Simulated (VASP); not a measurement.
Here is a VASP 6.6.1 calculation.

INCAR

```
SYSTEM = GaAs
PREC     = Accurate       ! precision mode
ENCUT    = 600            ! plane-wave cutoff, eV
EDIFF    = 1E-8           ! SCF threshold, eV
ISMEAR   = 0              ! smearing method
SIGMA    = 0.02           ! smearing width, eV
LREAL    = .False.        ! projectors in reciprocal space
LASPH    = .True.         ! aspherical terms in the spheres
NELM     = 80             ! most SCF steps
ALGO     = Normal         ! electronic algorithm
ISIF     = 2              ! what is computed and relaxed
LWAVE    = .False.        ! write WAVECAR
LCHARG   = .False.        ! write CHGCAR
GGA      = CA             ! functional
LEPSILON = .True.         ! dielectric tensor by DFPT
IBRION   = 8              ! ionic algorithm
NSW      = 1              ! ionic steps
```

File KPOINTS:

```
Automatic mesh
0
Gamma
  12 12 6
  0 0 0
```

POSCAR

```
GaAs
1.0
    3.9535700000      0.0000000000      0.0000000000
   -1.9767800000      3.4238900000      0.0000000000
    0.0000000000      0.0000000000      6.5200700000
Ga As
2 2
Direct
    0.3333300000      0.6666700000      0.0000500000
    0.6666700000      0.3333300000      0.5000500000
    0.3333300000      0.6666700000      0.3739500000
    0.6666700000      0.3333300000      0.8739500000
```

Potentials or basis: VASP PAW LDA potentials, release 64 (Ga, As).

Launch:

```bash
$ cat potpaw_LDA.64/Ga/POTCAR potpaw_LDA.64/As/POTCAR > POTCAR
$ mpirun -np 1 vasp_std > vasp.out
```

(1) Estimate the electronic dielectric tensor (diagonal).

(2) Estimate the Born charges (mean of the diagonal).

(3) Predict the band gap on the k mesh.

(4) Predict the highest phonon frequency at Γ, LO-TO splitting left out.

Answers

(1) 15.09, 15.09, 14.11.

(2) Ga +2.08; As -2.08 e.

(3) 0.58 eV, direct.

(4) 275 cm⁻¹.

Caveat: the gap is small at this level, which inflates the dielectric constant.

Cost: the VASP run behind this (4 atoms in its input) needed 31 min of wall time on one MPI rank of Intel Xeon 6975P-C (Granite Rapids). The host was shared, so the time is rough.
